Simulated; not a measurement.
A run on Ti5Al2C3 that went wrong

The input below was meant for crystalline Ti5Al2C3, with PBE, plane waves and PAW.

```yaml
crystal:
  lattice:
    - [1.5365681492, 0.8871380346, 16.2062720596]
    - [-1.5365681492, 0.8871380346, 16.2062720596]
    - [0.0, -1.7742760691, 16.2062720596]
  atoms:
    - { symbol: Ti, position: [0.5, 0.5, 0.5] }
    - { symbol: Ti, position: [0.784806, 0.784806, 0.784806] }
    - { symbol: Ti, position: [0.690151, 0.690151, 0.690151] }
    - { symbol: Ti, position: [0.309849, 0.309849, 0.309849] }
    - { symbol: Ti, position: [0.215194, 0.215194, 0.215194] }
    - { symbol: Al, position: [0.596098, 0.596098, 0.596098] }
    - { symbol: Al, position: [0.403902, 0.403902, 0.403902] }
    - { symbol: C, position: [0.860022, 0.860022, 0.860022] }
    - { symbol: C, position: [0.139978, 0.139978, 0.139978] }
    - { symbol: C, position: [0.0, 0.0, 0.0] }
basis:
  ecutwfc: 420
kpoints:
  mp_grid: { grid: [12, 12, 12] }
hamiltonian:
  xc: pbe
scf:
  occupations: { method: fixed }
output:
  forces: true
  stress: true
  eigenvalues: true
```

Command:

```bash
dft run input.yaml --threads 2 --pin off --max-ram 5120MiB --backend cpu --events-out ev --progress --plain --runs-dir out
```

From the log (HF is the Harris–Foulkes energy, dr2 the density residual in eV):

```text
basis.fft_grid_basis auto: the FFT boxes are laid along the combinations [[1, 0, -1], [0, 1, -1], [0, 0, 1]] of the cell's own vectors, 3.073, 3.073 and 16.303 Å long. The dense box has 24×24×120 points. Along the cell's own vectors, as sized, it would have 120×120×120, 25.00 times as many. Of the 12 symmetry operations that the crystal satisfies within crystal.symmetry.tolerance (time reversal apart …
Pseudopotential: Ti, paw, valence charge 12, recommended cutoff 420 eV (normal)
Pseudopotential: Al, paw, valence charge 3, recommended cutoff 420 eV (normal)
Pseudopotential: C, paw, valence charge 4, recommended cutoff 420 eV (normal)
Crystal: 10 atoms, lattice volume = 132.549 Å³
Basis set: ecut = 420 eV, 2575 PW (Γ), FFT grids on a1−a3, a2−a3, a3, exchange–correlation on 48×48×240 points (8 copies of the dense FFT grid, shifted against one another)
Bands: 49, of which v1, the nominal top of the filled ones, is band 39 counted from 1 (38 counted from 0)
Symmetry: 12 space group operations
Space group: R-3m (ITA 166), of the structure as read, at distance tolerance 5.1e-5 Å
k-points: 189 of 1728
Initial density: superposition of atomic densities, corrected by the library's trained network
SCF iter   1: HF=-14332.736572 eV  Δρ=9.17e-3  dr2=5.36e-1
SCF iter   2: HF=-14332.705310 eV  Δρ=9.58e-3  dr2=1.51e0  recentre
SCF iter   3: HF=-14332.722470 eV  Δρ=1.10e-2  dr2=2.33e0
SCF iter   4: HF=-14332.684130 eV  Δρ=2.19e-3  dr2=1.41e-2
   ...
SCF iter  10: HF=-14332.682447 eV  Δρ=2.55e-5  dr2=4.62e-6
SCF iter  11: HF=-14332.682447 eV  Δρ=7.58e-6  dr2=4.86e-7
SCF iter  12: F=-14332.682447 eV  HF=-14332.682447 eV  Δρ=2.18e-6  dr2=1.29e-8
WARN: a fill by count may have filled part of one level: at k-index 188 the highest filled band, 12.788981 eV, and the lowest empty band, 12.788981 eV, stand 7.105e-15 eV apart, within the solve's uncertainty, 3.162e-4 eV. If they are one level, whatever splits it, however little, can move the result …
SCF 1 converged in 12 iterations: F = -14332.682447 eV  dr2 = 1.29e-8
SCF converged after 12 iterations
Free energy (F): -14332.682447 eV
E sigma→0 (E₀):  -14332.682447 eV
Fermi energy:    12.788981 eV
--- Forces (eV/Å), atoms counted from 1 ---
  atom   1  Ti     0.00000000    -0.00000000     0.00000000
  atom   2  Ti     0.00000000    -0.00000000    -0.08603293
  atom   3  Ti     0.00000000     0.00000000     0.37690492
  atom   4  Ti     0.00000000    -0.00000000    -0.37690492
  atom   5  Ti     0.00000000     0.00000000     0.08603293
  atom   6  Al     0.00000000     0.00000000     0.01362106
  atom   7  Al     0.00000000    -0.00000000    -0.01362106
  atom   8  C      0.00000000    -0.00000000    -0.07317045
  atom   9  C      0.00000000     0.00000000     0.07317045
  atom  10  C     -0.00000000     0.00000000     0.00000000
--- Stress (GPa, compression-positive) ---
        0.771888       0.000000       0.000000
        0.000000       0.771888       0.000000
        0.000000       0.000000       2.971834
  P = ⅓ Tr σ = 1.5052 GPa (15.052 kbar)
```

Task: What is the cause?
A. A total moment locked at a wrong value
B. Fixed occupations on a metal
C. No empty bands beside a smearing
D. Spin-orbit coupling without non-collinear spin
E. Two atoms' positions swapped

Result: B. Bands cross the Fermi level, so no fixed count of filled bands holds at every k-point. The cure is a smearing.

The change to the input:

```diff
 scf:
-  occupations: { method: fixed }
+  occupations: { method: gaussian, width: 0.1 }
```

The mended run converges, with a pressure of 0.36 GPa, a largest force of 0.172 eV/Å, no gap. The faulty run's energy lay 102 meV per atom higher. The faulty run also carried warnings: band overlap at count; metallic iterate.

Time of the mended run: 98 s on 2 threads of Arm Neoverse N1, on a shared host, peak memory 1 GiB.